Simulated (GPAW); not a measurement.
Runs of GPAW 26.7.0 on ZnSe (Stilleite). It takes space group F-43m (No. 216, cubic). Conventional cell: a = 5.668 Å, b = 5.668 Å, c = 5.668 Å, α = 90.00°, β = 90.00°, γ = 90.00°. Se (site symmetry -43m) has 4 Zn at 2.45 Å as nearest neighbours. Zn (site symmetry -43m) is surrounded by 4 Se at 2.45 Å. 

```csv
task,level,potentials or basis,spin,cell,k mesh,cutoff (eV),smearing,band path,band points,optimizer,fmax,max steps,gap on the mesh (eV),pressure (GPa),relaxed volume (Å³/atom)
band structure,r2SCAN,"GPAW PAW data sets (gpaw-data 1.2.1), pw",off,as given,8 × 8 × 8,600,fermi-dirac 0.05 eV,"GXWKGLUWLK,UX",100,-,-,-,1.87,-0.4,-
relaxation of cell and atoms,PBEsol+D4,"PAW data sets generated in the run's folder for this functional, pw",off,relaxed,8 × 8 × 8,600,fermi-dirac 0.05 eV,-,-,BFGS,0.02 eV/Å,60,1.33,0.1,21.89
band structure,BLYP,"PAW data sets generated in the run's folder for this functional, pw","SOC, no magnetisation",as given,7 × 7 × 7,600,fermi-dirac 0.05 eV,"GXWKGLUWLK,UX",60,-,-,-,1.11,(a),-
single point,PBE,"GPAW PAW data sets (gpaw-data 1.2.1), pw",off,as given,8 × 8 × 8,600,gaussian 0.015 eV,-,-,-,-,-,1.30,2.1,-
electron localisation function,AM05,"PAW data sets generated in the run's folder for this functional, pw",off,as given,5 × 5 × 5,510,fermi-dirac 0.01 eV,-,-,-,-,-,1.28,-0.6,-
band structure,rSCAN,"GPAW PAW data sets (gpaw-data 1.2.1), pw","SOC, no magnetisation",as given,7 × 7 × 7,600,fermi-dirac 0.05 eV,"GXWKGLUWLK,UX",80,-,-,-,1.71,-0.4,-
relaxation of cell and atoms,PBEsol,"PAW data sets generated in the run's folder for this functional, pw",off,relaxed,8 × 8 × 8,600,fermi-dirac 0.05 eV,-,-,BFGS,0.02 eV/Å,40,1.25,0.0,(b)
band structure,PBEsol,"PAW data sets generated in the run's folder for this functional, pw","SOC, no magnetisation",as given,7 × 7 × 7,600,fermi-dirac 0.05 eV,"GXWKGLUWLK,UX",60,-,-,-,1.04,-1.1,-
```

Q: Estimate the missing entries.

A: (a) 5.1; (b) 22.34.

Caveats: spin-orbit coupling was added after a scalar SCF, so levels and gaps hold it while energy, forces, pressure and moments don't (some runs); this program's spin-orbit splittings come out too wide for heavy elements (some runs); the PAW data sets were made with another functional, which shifts forces and pressure a little (some runs); the real-space grid changes only in steps as the cell moves (some runs); the cutoff is short for stress and forces, so pressures can be off by a GPa or more (some runs).

A k mesh can miss the band edges, and rows without SOC leave out spin-orbit coupling on Se.

Time and hardware: 8 timed runs behind this (inputs of 2 atoms) needed 10 s to 4 min of wall time each (median 60 s), on one thread of various Arm Neoverse and Intel Xeon processors. For example: PBE single point, 20 s; PBEsol band structure, 49 s; PBEsol cell relaxation, 56 s; PBEsol+D4 cell relaxation, 97 s; rSCAN band structure, 2.1 min; r2SCAN band structure, 4 min. Each time covers all that its run computed. The hosts were shared, so the times are rough.
